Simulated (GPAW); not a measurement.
**RbCl in GPAW: convergence with convergence criteria**

Input of the first run (convergence criteria density=0.001 energy=0.01 eigenstates=0.0001); the others differ in this setting and in those tied to it:

Contents of run.py:

```python
from ase.dft.bandgap import bandgap
from ase.io import read, write
from ase.units import GPa
from gpaw import GPAW, PW

atoms = read('RbCl.xyz')

calc = GPAW(mode=PW(600),
            xc='PBE',
            kpts={'size': (7, 7, 7), 'gamma': True},
            occupations={'name': 'fermi-dirac', 'width': 0.05},
            nbands=16,
            convergence={'density': 0.001, 'energy': 0.01, 'eigenstates': 0.0001},
            maxiter=100,
            txt='gpaw.txt')
atoms.calc = calc
energy = atoms.get_potential_energy()
forces = atoms.get_forces()
stress = atoms.get_stress()
calc.write('gs.gpw')
write('result.traj', atoms)
print(f'Energy: {energy:.6f} eV')
print('Forces (eV/A):')
print(forces.round(4))
print('Stress (GPa):', (stress / GPa).round(3))
print('Fermi level:', round(calc.get_fermi_level(), 4), 'eV')
print(f'Gap: {bandgap(calc)[0]:.4f} eV, direct: {bandgap(calc, direct=True)[0]:.4f} eV')
```

The input RbCl.xyz:

```xyz
2
Lattice="3.9359705100 0.0000000000 0.0000000000 0.0000000000 3.9359705100 0.0000000000 0.0000000000 0.0000000000 3.9359705100" Properties=species:S:1:pos:R:3 pbc="T T T"
Rb     0.0000000000      0.0000000000      0.0000000000
Cl     1.9679852550      1.9679852550      1.9679852550
```

Potentials or basis: GPAW PAW data sets (gpaw-data 1.2.1), pw.

Command:

```sh
$ OMP_NUM_THREADS=1 python run.py
```

Measurements of this composition are mostly on another form, of space group No. 225.

Hardware: 1 thread of Arm Neoverse V1, on a shared host.

| convergence criteria | energy less the tightest run, at zero smearing (meV/atom) | SCF cycles | CPU time (s) | peak memory (GiB) |
| --- | --- | --- | --- | --- |
| density=0.001 energy=0.01 eigenstates=0.0001 | 0.00 | 7 | 8.6 | 0.15 |
| default | 0.00 | 8 | 11 | 0.15 |
| density=1e-05 energy=1e-05 | 0.00 | 9 | 11 | 0.15 |
| density=1e-05 forces=0.0001 | 0.00 | 10 | 12 | 0.15 |
| density=1e-06 energy=1e-06 eigenstates=1e-10 | 0.00 | 11 | 14 | 0.15 |

Against the tightest run, the energy stays within 1 meV/atom from density=0.001 energy=0.01 eigenstates=0.0001 on. The tightest run that finished is the yardstick and may itself not be fully converged.

Caveat, for the tightest run too: an odd mesh through Γ misses points on the zone boundary, where band edges often lie.
